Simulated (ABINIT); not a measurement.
# Si (I4_1/amd) in ABINIT: a series of runs

One crystal, Si, is run at these levels: LDA, PBEsol; tasks: single point, relaxation of cell and atoms.

Program: ABINIT 10.8.3 (patched build). These are calculated values, not measurements. Logs are shortened: lines on timing, memory, paths and dates and some standing lists are left out, and cuts for length are marked. The log counts tension as positive stress, the text compression.

## (1) The structure

Symmetry: I4_1/amd, No. 141, tetragonal system. Conventional cell: a = 4.743 Å, b = 4.743 Å, c = 2.659 Å, α = 90.00°, β = 90.00°, γ = 90.00°. Si (site symmetry -4m2) has 6 Si at 2.46 to 2.66 Å as nearest neighbours.

This isn't the form of Si at room conditions, which is diamond.

## (2) Single point, LDA

The input, run.abi:

```
pp_dirpath "./"
pseudos "Si.LDA_PW-JTH.xml"

acell 6.8171093202 6.8171093202 6.8171093202
rprim
    -0.6573525500     0.6573525500     0.3684769329
     0.6573525500    -0.6573525500     0.3684769329
     0.6573525500     0.6573525500    -0.3684769329
ntypat 1
znucl 14
natom 2
typat 1 1
xcart
     0.0000000000     0.0000000000     1.3292653899
     2.3713723045     0.0000000000     0.6646326950 Angstrom

ecut 11.0
pawecutdg 22.0

kptopt 1
ngkpt 8 8 8
nshiftk 1
shiftk 0.0 0.0 0.0

ixc 7

nband 8
occopt 3
tsmear 0.00183747

nstep 100
tolvrs 1.0e-9

iomode 3
prtwf 0
prtden 0
prteig 0
prtebands 0
enunit 1
```

Potentials or basis: JTH PAW LDA v2.0.

On the command line:

```console
$ abinit run.abi > log 2>&1
```

run.abo:

```text
.Version 10.8.3 of ABINIT
 Symmetries : space group I4_1/a m d (#141); Bravais tI (body-center tetrag.)
================================================================================
 Values of the parameters that define the memory need of the present run
     intxc =       0    ionmov =       0      iscf =      17    lmnmax =       8
     lnmax =       4     mgfft =      24  mpssoang =       2    mqgrid =    3001
     natom =       2  nloc_mem =       2    nspden =       1   nspinor =       1
    nsppol =       1      nsym =      16    n1xccc =       1    ntypat =       1
    occopt =       3   xclevel =       1
       mpw =         362          nfft =       13824          nkpt =          59
 PAW method is used; the additional fine FFT grid is defined by:
   mgfftf=        30    nfftf =     27000
================================================================================
================================================================================

--------------------------------------------------------------------------------
------------- Echo of variables that govern the present computation ------------
--------------------------------------------------------------------------------
 -outvars: echo values of preprocessed input variables --------
            acell      6.8171093202E+00  6.8171093202E+00  6.8171093202E+00 Bohr
              amu      2.80855000E+01
             ecut      1.10000000E+01 Hartree
           enunit           1
                       outvar_i_n : Printing only first  50 k-points.
              ixc           7
                       outvar_i_n : Printing only first  50 k-points.
         kptrlatt        8    0    0      0    8    0      0    0    8
          kptrlen      4.01911605E+01
            natom           2
            nband           8
            ngfft          24      24      24
          ngfftdg          30      30      30
             nkpt          59
            nstep         100
             nsym          16
           ntypat           1
                       prtocc : prtvol=0, do not print more k-points.
           occopt           3
        pawecutdg      2.20000000E+01 Hartree
           prtden           0
        prtebands           0
           prteig           0
            prtwf           0
            rprim     -6.5735255000E-01  6.5735255000E-01  3.6847693290E-01
                       6.5735255000E-01 -6.5735255000E-01  3.6847693290E-01
                       6.5735255000E-01  6.5735255000E-01 -3.6847693290E-01
          spgroup         141
           tolvrs      1.00000000E-09
           tsmear      1.83747000E-03 Hartree
            typat      1  1
           useylm           1
                       outvars : Printing only first  50 k-points.
           xangst      7.4231860642E-10  3.5439426272E-17  1.3292653897E+00
                       2.3713723038E+00  1.7612593833E-16  6.6463269524E-01
            xcart      1.4027788643E-09  6.6970809714E-17  2.5119475351E+00
                       4.4812441967E+00  3.3282978711E-16  1.2559737683E+00
             xred      5.0000000031E-01  5.0000000047E-01  1.5651668043E-10
                       2.5000000031E-01  7.5000000047E-01  5.0000000016E-01
            znucl       14.00000

================================================================================

 chkinp: Checking input parameters for consistency.

================================================================================
== DATASET  1 ==================================================================

--- !DatasetInfo
iteration_state: {dtset: 1, }
dimensions: {natom: 2, nkpt: 59, mband: 8, nsppol: 1, nspinor: 1, nspden: 1, mpw: 362, }
cutoff_energies: {ecut:  11.0, pawecutdg:  22.0, }
electrons: {nelect:   8.00000000E+00, charge:   0.00000000E+00, occopt:   3.00000000E+00, tsmear:   1.83747000E-03, }
meta: {optdriver: 0, ionmov: 0, optcell: 0, iscf: 17, paral_kgb: 0, }
...

 Exchange-correlation functional for the present dataset will be:
  LDA: Perdew-Wang 92 LSD fit to Ceperley-Alder data - ixc=7
  J.P.Perdew and Y.Wang, PRB 45, 13244 (1992)

 Real(R)+Recip(G) space primitive vectors, cartesian coordinates (Bohr,Bohr^-1):
 R(1)= -4.4812442  4.4812442  2.5119475  G(1)=  0.0000000  0.1115762  0.1990487
 R(2)=  4.4812442 -4.4812442  2.5119475  G(2)=  0.1115762  0.0000000  0.1990487
 R(3)=  4.4812442  4.4812442 -2.5119475  G(3)=  0.1115762  0.1115762  0.0000000
 Unit cell volume ucvol=  2.0177520E+02 bohr^3
 Angles (23,13,12)=  9.78034512E+01  9.78034512E+01  1.36756567E+02 degrees

 Coarse grid specifications (used for wave-functions):

 getcut: wavevector=  0.0000  0.0000  0.0000  ngfft=  24  24  24
         ecut(hartree)=     11.000   => boxcut(ratio)=   2.36156

 getcut : COMMENT -
  Note that boxcut > 2.2 ; recall that boxcut=Gcut(box)/Gcut(sphere) = 2
  is sufficient for exact treatment of convolution.
  Such a large boxcut is a waste : you could raise ecut
  e.g. ecut=   15.336701 Hartrees makes boxcut=2

 Fine grid specifications (used for densities):

 getcut: wavevector=  0.0000  0.0000  0.0000  ngfft=  30  30  30
         ecut(hartree)=     22.000   => boxcut(ratio)=   2.08428

--- Pseudopotential description ------------------------------------------------
- pspini: atom type   1  psp file is ./Si.LDA_PW-JTH.xml
 Pseudopotential format is: paw10
 basis_size (lnmax)=  4 (lmn_size=  8), orbitals=   0   0   1   1
 Spheres core radius: rc_sph= 1.90944987
 Shapefunction is BESSEL type: shapef(r,l)=aa(1,l)*jl(q(1,l)*r)+aa(2,l)*jl(q(2,l)*r)
 Radius for shape functions =  1.60149249
 Compensation charge density is not taken into account in XC energy/potential

   6.27238373E+01                                ecore*ucvol(ha*bohr**3)
--------------------------------------------------------------------------------

================================================================================

--- !BeginCycle
iteration_state: {dtset: 1, }
solver: {iscf: 17, nstep: 100, nline: 4, wfoptalg: 10, }
tolerances: {tolvrs: 1.00E-09, }
...

     iter   Etot(hartree)      deltaE(h)  residm     nres2
 ETOT  1  -7.9669221222741    -7.967E+00 2.709E-01 6.024E-01
 ETOT  2  -8.0242490447661    -5.733E-02 4.327E-02 9.173E-02
 ETOT  3  -8.0240110756923     2.380E-04 1.351E-02 7.443E-03
 ETOT  4  -8.0239968100088     1.427E-05 2.031E-03 5.702E-05
 ETOT  5  -8.0239965993308     2.107E-07 2.877E-04 1.087E-06
 ETOT  6  -8.0239965871356     1.220E-08 4.898E-04 1.497E-08
 ETOT  7  -8.0239965872960    -1.604E-10 9.686E-05 2.236E-09
 ETOT  8  -8.0239965872821     1.389E-11 1.592E-04 7.643E-11

 At SCF step    8       nres2   =  7.64E-11 < tolvrs=  1.00E-09 =>converged.

 Cartesian components of stress tensor (hartree/bohr^3)
  sigma(1 1)=  3.75235673E-05  sigma(3 2)=  0.00000000E+00
  sigma(2 2)=  3.75235673E-05  sigma(3 1)=  0.00000000E+00
  sigma(3 3)= -8.56972198E-06  sigma(2 1)=  0.00000000E+00

--- !ResultsGS
iteration_state: {dtset: 1, }
comment   : Summary of ground state results
lattice_vectors:
- [ -4.4812442,   4.4812442,   2.5119475, ]
- [  4.4812442,  -4.4812442,   2.5119475, ]
- [  4.4812442,   4.4812442,  -2.5119475, ]
lattice_lengths: [   6.81711,    6.81711,    6.81711, ]
lattice_angles: [ 97.803,  97.803, 136.757, ] # degrees, (23, 13, 12)
lattice_volume:   2.0177520E+02
convergence: {deltae:  1.389E-11, res2:  7.643E-11, residm:  1.592E-04, diffor: null, }
etotal    :  -8.02399659E+00
entropy   :   0.00000000E+00
fermie    :   3.21605230E-01
cartesian_stress_tensor: # hartree/bohr^3
- [  3.75235673E-05,   0.00000000E+00,   0.00000000E+00, ]
- [  0.00000000E+00,   3.75235673E-05,   0.00000000E+00, ]
- [  0.00000000E+00,   0.00000000E+00,  -8.56972198E-06, ]
pressure_GPa:  -6.5194E-01
xred      :
- [  5.0000E-01,   5.0000E-01,   1.5652E-10, Si]
- [  2.5000E-01,   7.5000E-01,   5.0000E-01, Si]
cartesian_forces: # hartree/bohr
- [  6.16126470E-30,  -6.07324664E-30,  -6.12384910E-30, ]
- [ -6.16126470E-30,   6.07324664E-30,   6.12384910E-30, ]
force_length_stats: {min:   1.05993884E-29, max:   1.05993884E-29, mean:   1.05993884E-29, }
...

 Integrated electronic density in atomic spheres:
 ------------------------------------------------
 Atom  Sphere_radius  Integrated_density
    1        1.90945          1.51480995
    2        1.90945          1.54059756

================================================================================

 ----iterations are completed or convergence reached----

 Mean square residual over all n,k,spin=   44.310E-08; max=  15.921E-05
 reduced coordinates (array xred) for    2 atoms
       0.500000000309      0.500000000466      0.000000000157
       0.250000000309      0.750000000466      0.500000000157
 rms dE/dt=  4.8385E-29; max dE/dt=  7.0997E-29; dE/dt below (all hartree)
    1       0.000000000000     -0.000000000000      0.000000000000
    2      -0.000000000000      0.000000000000      0.000000000000

 cartesian coordinates (angstrom) at end:
    1      0.00000000074232     0.00000000000000     1.32926538965939
    2      2.37137230375768     0.00000000000000     0.66463269524061

 cartesian forces (hartree/bohr) at end:
    1      0.00000000000000    -0.00000000000000    -0.00000000000000
    2     -0.00000000000000     0.00000000000000     0.00000000000000
 frms,max,avg= 6.1195598E-30 6.1612647E-30   0.000E+00  0.000E+00  0.000E+00 h/b

 cartesian forces (eV/Angstrom) at end:
    1      0.00000000000000    -0.00000000000000    -0.00000000000000
    2     -0.00000000000000     0.00000000000000     0.00000000000000
 frms,max,avg= 3.1468042E-28 3.1682497E-28   0.000E+00  0.000E+00  0.000E+00 e/A
 length scales=  6.817109320200  6.817109320200  6.817109320200 bohr
              =  3.607458894037  3.607458894037  3.607458894037 angstroms
 Fermi (or HOMO) energy (eV) =   8.75132   Average Vxc (eV)= -11.18942
 Eigenvalues (   eV  ) for nkpt=  59  k points:
 kpt#   1, nband=  8, wtk=  0.00195, kpt=  0.0000  0.0000  0.0000 (reduced coord)
  -5.16584    6.27030    6.27030    6.91233   10.35370   16.33549   17.70582   17.73178
 prteigrs : prtvol=0 or 1, do not print more k-points.

--- !EnergyTerms
iteration_state     : {dtset: 1, }
comment             : Components of total free energy in Hartree
kinetic             :  3.09750287221421E+00
hartree             :  9.06378447198279E-02
xc                  : -4.82969825365902E+00
Ewald energy        : -9.82209177556770E+00
psp_core            :  3.10860000568322E-01
local_psp           : -5.46745537733862E-01
PAW spherical_terms :  3.67588926121488E+00
internal            : -8.02364558824335E+00
'-kT*entropy'       : -3.40836066971879E-04
total_energy        : -8.02398642431032E+00
total_energy_eV     : -2.18343793824416E+02
...

--- !EnergyTermsDC
iteration_state     : {dtset: 1, }
comment             : '"Double-counting" decomposition of free energy'
band_energy         :  9.45165406775977E-01
Ewald energy        : -9.82209177556770E+00
psp_core            :  3.10860000568322E-01
xc_dc               : -1.38773295292465E+00
PAW spherical_terms :  1.93014356993288E+00
internal            : -8.02365575121517E+00
'-kT*entropy'       : -3.40836066971879E-04
total_energy_dc     : -8.02399658728214E+00
total_energy_dc_eV  : -2.18344070372968E+02
...

--- !EnergyTermsWithPAWCore
iteration_state     : {dtset: 1, }
comment             : 'Components of total free energy, including PAW core contributions'
Total energy        : -5.78064709286483E+02
Total energy DC     : -5.78064719449454E+02
Total energy (eV)   : -1.57299420795652E+04
Total energy DC (eV): -1.57299423561137E+04
...

 Cartesian components of stress tensor (hartree/bohr^3)
  sigma(1 1)=  3.75235673E-05  sigma(3 2)=  0.00000000E+00
  sigma(2 2)=  3.75235673E-05  sigma(3 1)=  0.00000000E+00
  sigma(3 3)= -8.56972198E-06  sigma(2 1)=  0.00000000E+00

-Cartesian components of stress tensor (GPa)         [Pressure= -6.5194E-01 GPa]
- sigma(1 1)=  1.10398146E+00  sigma(3 2)=  0.00000000E+00
- sigma(2 2)=  1.10398146E+00  sigma(3 1)=  0.00000000E+00
- sigma(3 3)= -2.52129925E-01  sigma(2 1)=  0.00000000E+00

== END DATASET(S) ==============================================================
================================================================================

 -outvars: echo values of variables after computation  --------
            acell      6.8171093202E+00  6.8171093202E+00  6.8171093202E+00 Bohr
           etotal     -8.0239965873E+00
            fcart      6.1612647023E-30 -6.0732466351E-30 -6.1238491037E-30
                      -6.1612647023E-30  6.0732466351E-30  6.1238491037E-30
            rprim     -6.5735255000E-01  6.5735255000E-01  3.6847693290E-01
                       6.5735255000E-01 -6.5735255000E-01  3.6847693290E-01
                       6.5735255000E-01  6.5735255000E-01 -3.6847693290E-01
           strten      3.7523567274E-05  3.7523567274E-05 -8.5697219796E-06
                       0.0000000000E+00  0.0000000000E+00  0.0000000000E+00
           xangst      7.4231860642E-10  3.5439426272E-17  1.3292653897E+00
                       2.3713723038E+00  1.7612593833E-16  6.6463269524E-01
             xred      5.0000000031E-01  5.0000000047E-01  1.5651668043E-10
                       2.5000000031E-01  7.5000000047E-01  5.0000000016E-01
 Calculation completed.
```

Wall time 4.7 s (1 thread of Arm Neoverse V2, shared host); peak memory 0.07 GiB.

Results:

```
Free energy                                           : -218.3441 eV
Pressure                                              : -0.7 GPa
Band gap on the k mesh                                : none (metal or under the smearing width)
Valence electrons inside the program's atomic spheres : Si 1.51, 1.54 (radii [1.0104] Å)
```

## (3) Relaxation of cell and atoms, LDA

The input, run.abi:

```
pp_dirpath "./"
pseudos "Si.upf"

acell 6.8171093202 6.8171093202 6.8171093202
rprim
    -0.6573525500     0.6573525500     0.3684769329
     0.6573525500    -0.6573525500     0.3684769329
     0.6573525500     0.6573525500    -0.3684769329
ntypat 1
znucl 14
natom 2
typat 1 1
chkprim 0
chksymtnons 0
tolsym 1.0e-6
xred
            1/2            1/2            0.0
            1/4            3/4            1/2

ecut 435.382180 eV
ecutsm 0.5

kptopt 1
ngkpt 8 8 8
nshiftk 1
shiftk 0.0 0.0 0.0

ixc 7

nband 8
occopt 3
tsmear 0.05 eV

nstep 80
tolvrs 1.0e-12

iomode 3
prteig 0
prtebands 0
prtwf 0
prtden 0

ionmov 2
optcell 2
ntime 50
tolmxf 2.0e-5
dilatmx 1.08
```

Potentials or basis: PseudoDojo NC SR LDA v0.4.1 standard.

On the command line:

```console
$ abinit run.abi > log 2>&1
```

Wall time 31 s (1 thread of Arm Neoverse V2, shared host); peak memory 0.06 GiB.

The run converged. Its results:

| Item | Value |
| --- | --- |
| Free energy | -231.5567 eV |
| Relaxed volume | 14.84 Å³/atom |
| Relaxed cell | a = 3.595 Å, b = 3.595 Å, c = 3.595 Å, α = 97.87°, β = 97.87°, γ = 136.55° |
| Space group after relaxing (to 0.05 Å) | I4_1/amd (No. 141) |
| Energy gained by relaxing | 0.5 meV/atom |
| Ionic steps | 5 |
| Pressure after relaxing | 0.0 GPa |
| Band gap on the k mesh | none (metal or under the smearing width) |

Step by step:
```
step  energy change (eV)  largest force (eV/Å)  pressure (GPa)  volume (Å³)
   1              0.0000                0.0000           -0.93        29.90
   2             -0.0006                0.0000           -0.57        29.82
   3             -0.0010                0.0000            0.06        29.67
   4             -0.0010                0.0000            0.05        29.67
   5             -0.0010                0.0000            0.00        29.69
```

Final structure:
```
Si
1.0
    -2.36169    2.36169    1.33077
     2.36169   -2.36169    1.33077
     2.36169    2.36169   -1.33077
Si
2
Direct
  0.50000 0.50000 0.00000
  0.25000 0.75000 0.50000
```

## (4) Single point, LDA (cell relaxed)

The input, run.abi:

```
# Pseudopotentials
pp_dirpath "./"
pseudos "Si.upf"

# Structure
acell 3.5952883173 3.5952883173 3.5952883173 Angstrom
rprim
    -0.6568847590     0.6568847590     0.3701416305
     0.6568847590    -0.6568847590     0.3701416305
     0.6568847590     0.6568847590    -0.3701416305
ntypat 1
znucl 14
natom 2
typat 1 1
xred
     0.5000000000     0.5000000000     0.0000000000
     0.2500000000     0.7500000000     0.5000000000
chkprim 0
chksymtnons 0
tolsym 1.0e-6

# Plane-wave basis
ecut 16.0

# k points
kptopt 1
ngkpt 8 8 8
nshiftk 1
shiftk 0.0 0.0 0.0

# Exchange and correlation
ixc 7

# Bands and occupations
nband 8
occopt 3
tsmear 0.00183747

# SCF cycle
nstep 100
tolvrs 1.0e-10

# Output
iomode 3
prtwf 0
prtden 0
prteig 0
prtebands 0
enunit 2
```

On the command line:

```console
$ abinit run.abi > log 2>&1
```

Run time: 5.5 s. Hardware: 1 thread of Arm Neoverse V2, shared host; peak memory 0.07 GiB.

It converged, with:

```yaml
Free_energy: -231.5569 eV
Pressure: -0.1 GPa
Band_gap_on_the_k_mesh: none (metal or under the smearing width)
Valence_electrons_inside_the_program's_atomic_spheres: Si 1.76, 1.74 (radii [1.0584] Å)
```

Levels at points of the mesh, in eV from the Fermi level:
```
           k point  band 1  band 2  band 3  band 4  band 5  band 6  band 7  band 8
(0.00, 0.00, 0.00)  -13.96   -2.45   -2.45   -1.73    1.56    7.45    8.91    9.07
(0.50, 0.00, 0.00)   -7.85   -6.96   -2.12   -1.90   -1.55    1.02    4.55    5.51
(0.50, 0.50, 0.00)  -10.78  -10.78    0.41    0.41    2.78    2.78    7.95    7.95
(0.50, 0.50, 0.50)   -8.28   -8.28   -6.90   -6.90    5.36    5.36   13.22   13.23
```

(Continued in part 2 of 2.)
